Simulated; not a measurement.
Working through a charge-density difference against the sublattices of CsAuBr₃, space group Pm-3m

Program: an electronic-structure code, Python API.

Run as a notebook:

In [1]:
```python
import dft as az
import numpy as np
```

In [2]:
```python
VECTORS = np.array([
    [5.47254, 0.0, 0.0],
    [0.0, 5.47254, 0.0],
    [0.0, 0.0, 5.47254],
])
SITES = [
    ("Cs", (0.5, 0.5, 0.5)),
    ("Au", (0.0, 0.0, 0.0)),
    ("Br", (0.0, 0.0, 0.5)),
    ("Br", (0.5, 0.0, 0.0)),
    ("Br", (0.0, 0.5, 0.0)),
]


def on_lattice(cell):
    crystal = az.Crystal(lattice=az.Lattice.of(cell))
    for symbol, position in SITES:
        crystal = crystal.atom(symbol, position)
    return crystal
```

In [3]:
```python
def solve(crystal):
    return (
        crystal.calculation()
        .occupations("fermi_dirac")
        .functional("pbesol")
        .basis(460, grid_basis="typed")
        .kpoints(4, 4, 4)
        .density()
        .run(threads=1)
    )


whole = solve(on_lattice(VECTORS))
difference = whole.density().channels[0].density_e_per_ang3.copy()
binding = whole.report["free_energy_ev"]
for element in ["Cs", "Au", "Br"]:
    part = az.Crystal(lattice=az.Lattice.of(VECTORS))
    for symbol, position in SITES:
        if symbol == element:
            part = part.atom(symbol, position)
    alone = solve(part)
    difference -= alone.density().channels[0].density_e_per_ang3
    binding -= alone.report["free_energy_ev"]
    print(f"{element} sublattice: {alone.report['n_electrons']:g} electrons, {alone.report['n_iterations']} iterations")
```
```text
Cs sublattice: 9 electrons, 6 iterations
Au sublattice: 19 electrons, 6 iterations
Br sublattice: 21 electrons, 6 iterations
```

In [4]:
```python
voxel = abs(np.linalg.det(VECTORS)) / difference.size
print(f"energy of the crystal less its unpolarised sublattices: {binding / len(SITES):.4f} eV/atom")
print(f"net charge of the difference {difference.sum() * voxel:.5f} e, charge rearranged {0.5 * np.abs(difference).sum() * voxel:.3f} e")
print(f"extremes {difference.min():.4f} and {difference.max():.4f} e/A^3")
for (symbol, position) in SITES:
    index = tuple(int(round(p * n)) % n for p, n in zip(position, difference.shape))
    print(f"  change of the pseudo-density at the grid point nearest {symbol}: {difference[index]:+.4f} e/A^3")
profile = difference.mean(axis=(0, 1))
print("planar mean along the third vector:", np.round(profile[:: max(len(profile) // 12, 1)], 4))
```
```text
energy of the crystal less its unpolarised sublattices: -2.2307 eV/atom
net charge of the difference -0.00000 e, charge rearranged 0.718 e
extremes -0.2138 and 0.0544 e/A^3
  change of the pseudo-density at the grid point nearest Cs: -0.0080 e/A^3
  change of the pseudo-density at the grid point nearest Au: -0.0676 e/A^3
  change of the pseudo-density at the grid point nearest Br: -0.0180 e/A^3
  change of the pseudo-density at the grid point nearest Br: -0.0180 e/A^3
  change of the pseudo-density at the grid point nearest Br: -0.0180 e/A^3
planar mean along the third vector: [-0.0093  0.001   0.0008  0.001  -0.0005 -0.0018  0.0029  0.0053 -0.0012
 -0.0011  0.0006  0.0011  0.0009 -0.0066]
```

The cell holds an odd number of electrons and is run without spin, so a magnetic state may lie lower. The mesh is modest for a metal, so energies can be off by several to tens of meV an atom and pressures by half a GPa or more; differences at equal mesh fare better. Spin-orbit coupling, which matters for elements this heavy, is left out. The fields are valence quantities on the plane-wave grid; their values near the nuclei depend on the potentials. The structure comes from a database of computed cells and needn't be a stable or known phase. Charge moved counts every rearrangement, bonding and polarisation too, and is no transfer between atoms; the bare sublattices are artificial references. Values near the nuclei depend on the potentials. Hardware and time: 5.9 s on 1 thread of Arm Neoverse V2 (shared host), peak memory 0.47 GiB.
